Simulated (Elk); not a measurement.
## CrSe2: computed DOS

```xyz
3
Lattice="3.5281 0.0000 0.0000 -1.7640 3.0554 0.0000 0.0000 0.0000 5.7730" Properties=species:S:1:pos:R:3 pbc="T T T"
Cr    0.0000    0.0000    0.0000
Se    1.7640    1.0185    4.3462
Se    0.0000    2.0369    1.4268
```

Structure from Materials Project entry mp-1009581 (possibly hypothetical), not relaxed further.

Runs of this kind can end on a higher state of the open shell or of the magnetic order, so this needn't be the ground state of the method.

Level of theory: DFT, PBE, all-electron APW+lo, Dirac cores, scalar-relativistic bands (Elk 11.2.3 with local patches).

Numerical set-up: a Γ-centred 9×9×5 k mesh, Fermi–Dirac smearing of 0.0816 eV, R·Kmax = 8 on the mean sphere radius, lmax = 10, spin-polarised from start moments Cr1 up, ending with a cell moment of 2.20 μB; no run of a second program bears this one out, and levels, gaps and moments can depend on Elk's basis and start.

States per eV and cell, averaged over 0.4 eV, from -5.5 to 5.9 eV, with energies (bin centres) from the Fermi level; empty bins are left out. The partial columns, the largest 5 alone, are parts inside the muffin-tin spheres by angular momentum, or the part between the spheres (interstitial), summed over atoms of an element and both spins.

| E (eV) | spin-up | spin-down | Cr d | interstitial | Se p | Se s | Cr p |
| --- | --- | --- | --- | --- | --- | --- | --- |
| -5.4 | 0.16 | 0.02 | 0.01 | 0.09 | 0.06 | 0.00 | 0.00 |
| -5.0 | 0.68 | 0.36 | 0.08 | 0.54 | 0.34 | 0.01 | 0.01 |
| -4.7 | 1.23 | 1.04 | 0.17 | 1.17 | 0.78 | 0.03 | 0.02 |
| -4.3 | 1.41 | 1.49 | 0.23 | 1.47 | 1.02 | 0.05 | 0.05 |
| -3.9 | 1.04 | 1.15 | 0.21 | 1.06 | 0.78 | 0.05 | 0.04 |
| -3.5 | 0.97 | 0.71 | 0.26 | 0.74 | 0.57 | 0.04 | 0.03 |
| -3.1 | 1.73 | 0.87 | 0.62 | 1.03 | 0.85 | 0.02 | 0.04 |
| -2.7 | 2.43 | 1.31 | 1.04 | 1.35 | 1.24 | 0.02 | 0.05 |
| -2.3 | 1.42 | 2.15 | 0.87 | 1.28 | 1.30 | 0.02 | 0.04 |
| -2.0 | 1.58 | 1.98 | 0.92 | 1.23 | 1.28 | 0.03 | 0.05 |
| -1.6 | 1.51 | 1.52 | 0.79 | 1.03 | 1.10 | 0.03 | 0.05 |
| -1.2 | 1.45 | 1.25 | 0.86 | 0.84 | 0.89 | 0.02 | 0.04 |
| -0.8 | 2.11 | 0.83 | 1.43 | 0.72 | 0.70 | 0.03 | 0.03 |
| -0.4 | 2.19 | 0.49 | 1.51 | 0.54 | 0.55 | 0.02 | 0.03 |
| 0.0 | 1.71 | 0.28 | 1.01 | 0.42 | 0.51 | 0.01 | 0.03 |
| 0.4 | 1.16 | 0.10 | 0.46 | 0.29 | 0.46 | 0.01 | 0.02 |
| 0.7 | 0.54 | 0.15 | 0.23 | 0.18 | 0.26 | 0.00 | 0.01 |
| 1.1 | 0.03 | 1.13 | 0.79 | 0.27 | 0.07 | 0.01 | 0.00 |
| 1.5 | 0.52 | 1.40 | 1.26 | 0.41 | 0.18 | 0.02 | 0.00 |
| 1.9 | 1.30 | 2.53 | 2.60 | 0.68 | 0.45 | 0.03 | 0.01 |
| 2.3 | 1.83 | 2.39 | 2.71 | 0.73 | 0.67 | 0.03 | 0.01 |
| 2.7 | 1.38 | 0.93 | 1.25 | 0.44 | 0.56 | 0.03 | 0.00 |
| 3.1 | 0.14 | 2.00 | 1.29 | 0.39 | 0.38 | 0.03 | 0.00 |
| 3.4 | 0.00 | 1.91 | 1.15 | 0.32 | 0.38 | 0.02 | 0.00 |
| 3.8 | 0.00 | 0.54 | 0.33 | 0.08 | 0.11 | 0.01 | 0.00 |
| 5.4 | 0.04 | 0.00 | 0.00 | 0.03 | 0.00 | 0.00 | 0.00 |
| 5.8 | 0.25 | 0.07 | 0.01 | 0.21 | 0.02 | 0.02 | 0.01 |

Task: Which of the resolved shells contributes most within 0.3 eV of the Fermi level?

Result: Cr d, with 48 % of all states there; Se p follows with 27 %.

Task: Where is the centre of the filled Cr d states between -15 eV and the top of the filled states?

Result: -1.85 eV from the Fermi level.

Time and hardware: the Elk run behind this (3 atoms in its input) needed 7.4 min on one thread (processor not recorded). The command was `OMP_NUM_THREADS=1 elk`.
